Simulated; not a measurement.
## Barrier of one jump, N in GaP

The calculation used DFT PBE, scalar-relativistic, plane waves, PAW. Run with 420 eV cutoff, 2×2×2 k-mesh, Gaussian smearing of 0.02 eV, no spin polarisation.

Host crystal, relaxed:

```cif
data_structure
_symmetry_space_group_name_H-M 'P 1'
_symmetry_Int_Tables_number 1
_cell_length_a 3.8927
_cell_length_b 3.8927
_cell_length_c 3.8927
_cell_angle_alpha 60.000
_cell_angle_beta 60.000
_cell_angle_gamma 60.000
_cell_volume 41.71
loop_
_atom_site_label
_atom_site_type_symbol
_atom_site_fract_x
_atom_site_fract_y
_atom_site_fract_z
_atom_site_occupancy
Ga1 Ga 0.00000 0.00000 0.00000 1
P1 P 0.25000 0.25000 0.25000 1
```

In a supercell of 16 host sites, interstitial N hops to an equivalent place, moving 1.40 Å between the relaxed ends. Climbing-image nudged elastic band at fixed cell with images 0 (start) to 4 (end), the path measured over all atoms, converged to 0.05 eV/Å; the order of the saddle wasn't checked, and the small cell leaves errors of about a tenth of an eV.

Supercell rows in host cell vectors: 2 -2 0; 2 0 -2; 2 0 0. N was set at (0.750, 0.750, 0.750) of the host cell.

At the relaxed start N has 1 P at 1.64 Å, 1 Ga at 1.92 Å, 1 Ga at 1.99 Å.

A cell with an odd number of electrons and no spin polarisation is a metal by construction and may be lower with spin.

**Question.** What barrier does the band give, and what surrounds the atom at the top?

**Answer.** 0.18 eV at image 2, where N has 1 P at 1.62 Å, 1 Ga at 1.86 Å, 1 Ga at 2.50 Å, 1 P at 2.97 Å, 1 Ga at 3.01 Å, 1 P at 3.03 Å.

Cost: 1 run of about 9.3 core-minutes, on AMD EPYC 9R14 (Zen 4) (shared hosts).